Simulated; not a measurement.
Rh: checking an input

Rh is taken in the coordinates of a database entry, unrelaxed (space group Fm-3m), 1 atom in the cell. Forces or pressure are large there, so the entry is far from the computed equilibrium and may be faulty or of a sample under other conditions. Source: COD entry 2100454; the sample's temperature and pressure aren't taken into account, and it need not be the stable phase.

These are results of DFT, PBE, PAW, plane waves, scalar-relativistic, not measurements.

```yaml
crystal:
  lattice:
    - [0.0, 1.79548, 1.79548]
    - [1.79548, 0.0, 1.79548]
    - [1.79548, 1.79548, 0.0]
  atoms:
    - { symbol: Rh, position: [0.0, 0.0, 0.0] }
hamiltonian:
  xc: pbe
  pseudopotentials: { kind: paw }
basis:
  ecutwfc: 420
kpoints:
  mp_grid: { grid: [14, 14, 14] }
scf:
  occupations: { method: fixed }
  lower_state_search: "off"
  max_iter: 100
output:
  forces: true
  stress: true
```

Launched as:
```sh
dft run input.yaml --threads 2 --pin off --max-ram 5120MiB --backend cpu --events-out ev --progress --plain --runs-dir out
```

Machine: 2 threads of Arm Neoverse V1, with other jobs on the host.

Does the program run this input?

No, it refuses it: inconsistent input (scf.occupations.method, magnetization): a σ = 0 step fill (method: fixed, or a smearing width below the step floor) cannot realise an odd electron count (17) without a locked total moment — the per-k integer fill puts the same N_el/2 bands in each spin channel; set magnetization.spin_polarized: true with magnetization.spin_locking.lock_magnetization: hard and an odd magnetization.initial_magnetization (the unpaired electron then fills one channel), or use a smearing method with a finite width, such as fermi_dirac

What has to change?

The setting at fault is “fixed occupations”: with Fermi–Dirac smearing of 0.1 eV and the automatic number of bands the same cell converges in 6 iterations, with no gap on the k-mesh. Changes that cure it: Fermi–Dirac smearing of 0.1 eV (6 iterations).
